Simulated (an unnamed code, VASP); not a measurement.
## Nb2N: VASP beside the unnamed code

INCAR

```
SYSTEM = Nb2N
ALGO = Fast ; EDIFF = 1E-6
ENCUT = 520 ; GGA = PE
ISIF = 2 ; ISMEAR = -1
LASPH = .True. ; LCHARG = .False.
LREAL = .False. ; LWAVE = .False.
NELM = 80 ; PREC = Accurate
SIGMA = 0.05
```

File KPOINTS:

```
k-points
0
Gamma
  10 10 6
  0 0 0
```

POSCAR

```
Nb2N
1.0
    3.1574200603      0.0631484012      0.0000000000
   -1.5240219104      2.7028317820      0.0000000000
    0.0000000000      0.0000000000      4.8566930000
Nb N
2 1
Direct
    0.3333333333      0.6666666667      0.7475800000
    0.6666666667      0.3333333333      0.2524200000
    0.0000000000      0.0000000000      0.5000000000
```

input.yaml

```yaml
crystal:
  lattice:
    - [3.1574200603, 0.0631484012, 0.0]
    - [-1.5240219104, 2.702831782, 0.0]
    - [0.0, 0.0, 4.856693]
  atoms:
    - { symbol: Nb, position: [0.3333333333, 0.6666666667, 0.74758] }
    - { symbol: Nb, position: [0.6666666667, 0.3333333333, 0.25242] }
    - { symbol: "N", position: [0.0, 0.0, 0.5] }
hamiltonian:
  xc: pbe
  pseudopotentials: { kind: paw }
kpoints:
  mp_grid: { grid: [10, 10, 6] }
scf:
  occupations: { method: fermi_dirac, width: 0.05 }
output:
  forces: true
  stress: true
  eigenvalues: true
  write_density: true
  write_potential: true
  elf: true
  volumetric_format: npy
```

Change from the starting cell: strain = 0.04.

Alike in both runs: task single point; functional PBE; k mesh 10 × 10 × 6; occupations fermi-dirac, width 0.05 eV; no spin polarisation.

|  | VASP | unnamed code |
| --- | --- | --- |
| version | VASP 6.6.1 | unnamed code |
| potentials or method | VASP PAW PBE potentials, release 64 (Nb_sv, N) | unnamed-code PAW |
| plane-wave cutoff (eV) | 520 | 420 |
| valence electrons in the cell | 31 | 31 |

|  | VASP | unnamed code | unnamed code less VASP |
| --- | --- | --- | --- |
| gap on the k mesh at the Fermi level (eV) | none | none | - |
| pressure (GPa) | -3.4 | -3.0 | +0.41 |
| largest component of the traceless stress (GPa) | 5.70 | 5.71 | +0.013 |
| rms of the force components (eV/Å) | 0.096 | 0.094 | -0.0023 |

Atom by atom the forces differ by 0.003 eV/Å (rms over components). A gap of «none» marks a metal or a gap that the smearing closes. The functional is the same, so the differences come from potentials, cutoffs and numerics.

Cost of the runs:

- unnamed code: 6.9 s of wall time on 2 threads of an Arm Neoverse V2, started by `dft run input.yaml --threads 2 --pin off --max-ram 5632MiB --backend cpu --events-out ev --progress --plain --runs-dir out`.

Each time is that of a single run on a shared host, so it is rough. A time includes anything else that the run computed. The unnamed code was a development build. These times show the scale of the cost.
